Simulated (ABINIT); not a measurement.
# MnRh (P4/mmm) in ABINIT: further runs

One crystal, MnRh, is run at these levels: PBE+U, LDA+U; tasks: Hund's J by linear response, Hubbard U by linear response.

Program: ABINIT 10.8.3 (patched build). These are calculated values, not measurements. Logs are shortened: lines on timing, memory, paths and dates and some standing lists are left out, and cuts for length are marked. The log counts tension as positive stress, the text compression.

## 1. Starting point

The structure is tetragonal, space group P4/mmm (No. 123). The conventional cell has a = 2.779 Å, b = 2.779 Å, c = 3.560 Å, α = 90.00°, β = 90.00°, γ = 90.00°. Rh (site symmetry 4/mmm) is surrounded by 8 Mn at 2.65 Å and 4 Rh at 2.78 Å. Mn (site symmetry 4/mmm) has 8 Rh at 2.65 Å and 4 Mn at 2.78 Å as nearest neighbours.

## 2. Hund's J by linear response, PBE+U, collinear spin, antiferromagnetic start

run.abi reads:

```
# Datasets
ndtset 3

# Pseudopotentials
pp_dirpath "./"
pseudos "Rh.GGA_PBE-JTH.xml, Mn.GGA_PBE-JTH.xml"

# Structure
structure "poscar:POSCAR"
natom 2

# Plane-wave basis
ecut 26.0
pawecutdg 48.0
pawxcdev 0

# k points
kptopt 2
ngkpt 5 5 4
nshiftk 1
shiftk 0.0 0.0 0.0

# Exchange and correlation
ixc 11

# Bands and occupations
nband 22
occopt 3
tsmear 0.00367493

# Spin
nsppol 2
spinat
     0.0000000000     0.0000000000     0.6000000000
     0.0000000000     0.0000000000    -4.0000000000
nsym 1

# DFT+U
usepawu 1
lpawu 2 -1
upawu 0.0 0.0 eV
jpawu 0.0 0.0 eV
dmatpuopt 1

# SCF cycle
nstep 120
tolvrs 1.0e-9

# Output
prteig 0
prtebands 0
prtden 0
prtwf 0

# Linear response
irdwfk 1
macro_uj 4
pawujat 1
pawujv1 -0.1 eV
pawujv2 0.05 eV
pawujv3 0.1 eV
```

POSCAR reads:

```
MnRh
1.0
    2.7789296501      0.0000000000      0.0000000000
    0.0000000000      2.7789296501      0.0000000000
    0.0000000000      0.0000000000      3.5600000000
Rh Mn
1 1
Direct
    0.5000000000      0.5000000000      0.5000000000  Rh
    0.0000000000      0.0000000000      0.0000000000  Mn
```

gs.abi reads:

```
# Pseudopotentials
pp_dirpath "./"
pseudos "Rh.GGA_PBE-JTH.xml, Mn.GGA_PBE-JTH.xml"

# Structure
structure "poscar:POSCAR"
natom 2

# Plane-wave basis
ecut 26.0
pawecutdg 48.0
pawxcdev 0

# k points
kptopt 2
ngkpt 5 5 4
nshiftk 1
shiftk 0.0 0.0 0.0

# Exchange and correlation
ixc 11

# Bands and occupations
nband 22
occopt 3
tsmear 0.00367493

# Spin
nsppol 2
spinat
     0.0000000000     0.0000000000     0.6000000000
     0.0000000000     0.0000000000    -4.0000000000
nsym 1

# DFT+U
usepawu 1
lpawu 2 -1
upawu 0.0 0.0 eV
jpawu 0.0 0.0 eV
dmatpuopt 1

# SCF cycle
nstep 120
tolvrs 1.0e-9

# Output
prteig 0
prtebands 0
prtden 0
```

Potentials or basis: JTH PAW PBE v2.0.

Run with:

```console
$ abinit gs.abi > log 2>&1
$ ln -s gso_WFK runi_DS1_WFK
$ ln -s gso_WFK runi_DS2_WFK
$ ln -s gso_WFK runi_DS3_WFK
$ abinit run.abi > log 2>&1
$ lruj runo_DS1_LRUJ.nc runo_DS2_LRUJ.nc runo_DS3_LRUJ.nc > lruj.log 2>&1
```

run.abo:

```text
.Version 10.8.3 of ABINIT
 DATASET    1 : space group P1 (#  1); Bravais aP (primitive triclinic)
================================================================================
 Values of the parameters that define the memory need for DATASET  1.
     intxc =       0    ionmov =       0      iscf =      17    lmnmax =      18
     lnmax =       6     mgfft =      32  mpssoang =       3    mqgrid =    3001
     natom =       2  nloc_mem =       2    nspden =       2   nspinor =       1
    nsppol =       2      nsym =       1    n1xccc =       1    ntypat =       2
    occopt =       3   xclevel =       2
       mpw =        1185          nfft =       23328          nkpt =          51
 PAW method is used; the additional fine FFT grid is defined by:
   mgfftf=        45    nfftf =     58320
================================================================================
================================================================================
[... 15 lines left out ...]
 DATASET    3 : space group P1 (#  1); Bravais aP (primitive triclinic)
================================================================================
 Values of the parameters that define the memory need for DATASET  3.
     intxc =       0    ionmov =       0      iscf =      17    lmnmax =      18
     lnmax =       6     mgfft =      32  mpssoang =       3    mqgrid =    3001
     natom =       2  nloc_mem =       2    nspden =       2   nspinor =       1
    nsppol =       2      nsym =       1    n1xccc =       1    ntypat =       2
    occopt =       3   xclevel =       2
       mpw =        1185          nfft =       23328          nkpt =          51
 PAW method is used; the additional fine FFT grid is defined by:
   mgfftf=        45    nfftf =     58320
================================================================================
================================================================================

--------------------------------------------------------------------------------
------------- Echo of variables that govern the present computation ------------
--------------------------------------------------------------------------------
 -outvars: echo values of preprocessed input variables --------
            acell      1.0000000000E+00  1.0000000000E+00  1.0000000000E+00 Bohr
              amu      1.02905500E+02  5.49380500E+01
         atvshift1      -0.00367   -0.00367   -0.00367   -0.00367   -0.00367
                         0.00367    0.00367    0.00367    0.00367    0.00367
                         0.00000    0.00000    0.00000    0.00000    0.00000
                         0.00000    0.00000    0.00000    0.00000    0.00000
         atvshift2       0.00184    0.00184    0.00184    0.00184    0.00184
                        -0.00184   -0.00184   -0.00184   -0.00184   -0.00184
                         0.00000    0.00000    0.00000    0.00000    0.00000
                         0.00000    0.00000    0.00000    0.00000    0.00000
         atvshift3       0.00367    0.00367    0.00367    0.00367    0.00367
                        -0.00367   -0.00367   -0.00367   -0.00367   -0.00367
                         0.00000    0.00000    0.00000    0.00000    0.00000
                         0.00000    0.00000    0.00000    0.00000    0.00000
           diemix      4.50000000E-01
        dmatpuopt           1
             ecut      2.60000000E+01 Hartree
           irdwfk           1
                       outvar_i_n : Printing only first  50 k-points.
              ixc          11
           jdtset        1    2    3
                       outvar_i_n : Printing only first  50 k-points.
           kptopt           2
         kptrlatt        5    0    0      0    5    0      0    0    4
          kptrlen      2.62570798E+01
            lpawu           2      -1
         macro_uj        4
            natom           2
            nband          22
        natvshift        5
           ndtset           3
            ngfft          27      27      32
          ngfftdg          36      36      45
             nkpt          51
           nspden           2
           nsppol           2
            nstep         120
             nsym           1
           ntypat           2
                       prtocc : prtvol=0, do not print more k-points.
                       1.000000  1.000000  1.000000  1.000000  1.000000  1.000000
                       1.000000  1.000000  1.000000  1.000000  1.000000  1.000000
                       1.000000  1.000000  1.000000  1.000000  0.000000  0.000000
                       0.000000  0.000000  0.000000  0.000000
                       1.000000  1.000000  1.000000  1.000000  1.000000  1.000000
                       1.000000  1.000000  1.000000  1.000000  1.000000  1.000000
                       1.000000  1.000000  1.000000  1.000000  0.000000  0.000000
                       0.000000  0.000000  0.000000  0.000000
                       1.000000  1.000000  1.000000  1.000000  1.000000  1.000000
                       1.000000  1.000000  1.000000  1.000000  1.000000  1.000000
                       1.000000  1.000000  1.000000  1.000000  0.000000  0.000000
                       0.000000  0.000000  0.000000  0.000000
                       1.000000  1.000000  1.000000  1.000000  1.000000  1.000000
                       1.000000  1.000000  1.000000  1.000000  1.000000  1.000000
                       1.000000  1.000000  1.000000  1.000000  0.000000  0.000000
                       0.000000  0.000000  0.000000  0.000000
                       1.000000  1.000000  1.000000  1.000000  1.000000  1.000000
[... 168 lines left out ...]
                       1.000000  1.000000  1.000000  1.000000  1.000000  1.000000
                       1.000000  1.000000  1.000000  1.000000  0.000000  0.000000
                       0.000000  0.000000  0.000000  0.000000
                       1.000000  1.000000  1.000000  1.000000  1.000000  1.000000
                       1.000000  1.000000  1.000000  1.000000  1.000000  1.000000
                       1.000000  1.000000  1.000000  1.000000  0.000000  0.000000
                       0.000000  0.000000  0.000000  0.000000
                       1.000000  1.000000  1.000000  1.000000  1.000000  1.000000
                       1.000000  1.000000  1.000000  1.000000  1.000000  1.000000
                       1.000000  1.000000  1.000000  1.000000  0.000000  0.000000
                       0.000000  0.000000  0.000000  0.000000
                       1.000000  1.000000  1.000000  1.000000  1.000000  1.000000
                       1.000000  1.000000  1.000000  1.000000  1.000000  1.000000
                       1.000000  1.000000  1.000000  1.000000  0.000000  0.000000
                       0.000000  0.000000  0.000000  0.000000
                       prtocc : prtvol=0, do not print more k-points.
           occopt           3
        pawecutdg      4.80000000E+01 Hartree
           pawujv1    -3.6749322176E-03 Hartree
           pawujv2     1.8374661088E-03 Hartree
           pawujv3     3.6749322176E-03 Hartree
         pawxcdev           0
           prtden           0
        prtebands           0
           prteig           0
            prtwf           0
            rprim      5.2514159619E+00  0.0000000000E+00  0.0000000000E+00
                       0.0000000000E+00  5.2514159619E+00  0.0000000000E+00
                       0.0000000000E+00  0.0000000000E+00  6.7274250082E+00
          spgroup           1
           spinat      0.0000000000E+00  0.0000000000E+00  6.0000000000E-01
                       0.0000000000E+00  0.0000000000E+00 -4.0000000000E+00
           tolvrs      1.00000000E-09
           tsmear      3.67493000E-03 Hartree
            typat      1  2
          usepawu           1
           useylm           1
                       outvars : Printing only first  50 k-points.
           xangst      1.3894648251E+00  1.3894648251E+00  1.7800000000E+00
                       0.0000000000E+00  0.0000000000E+00  0.0000000000E+00
            xcart      2.6257079809E+00  2.6257079809E+00  3.3637125041E+00
                       0.0000000000E+00  0.0000000000E+00  0.0000000000E+00
             xred      5.0000000000E-01  5.0000000000E-01  5.0000000000E-01
                       0.0000000000E+00  0.0000000000E+00  0.0000000000E+00
            znucl       45.00000   25.00000

================================================================================

 chkinp: Checking input parameters for consistency, jdtset=   1.

 chkinp: Checking input parameters for consistency, jdtset=   2.
[... 32 lines left out ...]
 getcut: wavevector=  0.0000  0.0000  0.0000  ngfft=  36  36  45
         ecut(hartree)=     48.000   => boxcut(ratio)=   2.09709

--- Pseudopotential description ------------------------------------------------
- pspini: atom type   1  psp file is ./Rh.GGA_PBE-JTH.xml
 Pseudopotential format is: paw10
 basis_size (lnmax)=  6 (lmn_size= 18), orbitals=   0   0   1   1   2   2
 Spheres core radius: rc_sph= 2.21251062
 Shapefunction is SIN type: shapef(r)=[sin(pi*r/rshp)/(pi*r/rshp)]**2
 Radius for shape functions =  2.00372819
 Compensation charge density is not taken into account in XC energy/potential

- pspini: atom type   2  psp file is ./Mn.GGA_PBE-JTH.xml
 Pseudopotential format is: paw10
 basis_size (lnmax)=  6 (lmn_size= 18), orbitals=   0   0   1   1   2   2
 Spheres core radius: rc_sph= 2.11191681
 Shapefunction is SIN type: shapef(r)=[sin(pi*r/rshp)/(pi*r/rshp)]**2
 Radius for shape functions =  1.80270168
 Compensation charge density is not taken into account in XC energy/potential

   1.65951770E+03                                ecore*ucvol(ha*bohr**3)
--------------------------------------------------------------------------------

-inwffil : will read wavefunctions from disk file runi_DS1_WFK

 ******************************************
 DFT+U Method used: FLL
 ******************************************
[... 776 lines left out ...]
-Cartesian components of stress tensor (GPa)         [Pressure= -2.5764E-02 GPa]
- sigma(1 1)= -3.38204650E+00  sigma(3 2)=  6.46282740E-07
- sigma(2 2)= -3.38204479E+00  sigma(3 1)= -3.46805755E-07
- sigma(3 3)=  6.84138210E+00  sigma(2 1)= -3.49505260E-07

== END DATASET(S) ==============================================================
================================================================================

 -outvars: echo values of variables after computation  --------
            acell      1.0000000000E+00  1.0000000000E+00  1.0000000000E+00 Bohr
           etotal1    -2.1624509792E+02
           etotal2    -2.1624527548E+02
           etotal3    -2.1624549076E+02
            fcart1     8.7614542070E-09 -7.9817401129E-09  1.0334278871E-08
                      -8.7614542070E-09  7.9817401129E-09 -1.0334278871E-08
            fcart2    -1.7533115699E-08  6.0614474605E-09 -6.4363742456E-09
                       1.7533115699E-08 -6.0614474605E-09  6.4363742456E-09
            fcart3    -2.4864469071E-08  9.1975273579E-09 -5.8370721250E-09
                       2.4864469071E-08 -9.1975273579E-09  5.8370721250E-09
            rprim      5.2514159619E+00  0.0000000000E+00  0.0000000000E+00
                       0.0000000000E+00  5.2514159619E+00  0.0000000000E+00
                       0.0000000000E+00  0.0000000000E+00  6.7274250082E+00
           strten1    -9.4185778845E-05 -9.4185871500E-05  1.6479259310E-04
                      -2.1756302172E-12  1.5788085738E-11  6.2066395647E-11
           strten2    -1.1009522334E-04 -1.1009523116E-04  2.1771465099E-04
                       3.2328393730E-12 -5.2697117621E-13 -1.3609564694E-11
           strten3    -1.1495342396E-04 -1.1495336605E-04  2.3253385115E-04
                       2.1966703854E-11 -1.1787688036E-11 -1.1879442347E-11
           xangst      1.3894648251E+00  1.3894648251E+00  1.7800000000E+00
                       0.0000000000E+00  0.0000000000E+00  0.0000000000E+00
             xred      5.0000000000E-01  5.0000000000E-01  5.0000000000E-01
                       0.0000000000E+00  0.0000000000E+00  0.0000000000E+00
 Calculation completed.
```

It took 6.5 min on 1 thread of Arm Neoverse V2, shared host; peak memory 0.18 GiB.

Results:

| Property | Result |
| --- | --- |
| Free energy | -5884.3300 eV |
| Pressure | 0.1 GPa |
| Band gap on the k mesh | none (metal or under the smearing width) |
| Net moment | -3.23 μB per cell |
| Site moments | Rh -0.03; Mn -3.09 μB |
| Hund's J from linear response | 0.65 eV |

Eigenvalues of the final occupation matrices:
```csv
site,spin,trace,eigenvalues
atom 1,1,2.62,0.47 0.49 0.54 0.54 0.58
atom 1,2,2.67,0.49 0.52 0.52 0.56 0.59
```

Caveat: the k mesh is coarse (spacing up to 0.45 Å⁻¹), so the values aren't converged; the shifted atom has its images in every cell, so this scalar value isn't converged in cell size and belongs to these projectors alone; the U is typed as a test and isn't derived for this compound. The state reached can hang on the start; a lower one may exist.

[end of part 1 of 2]
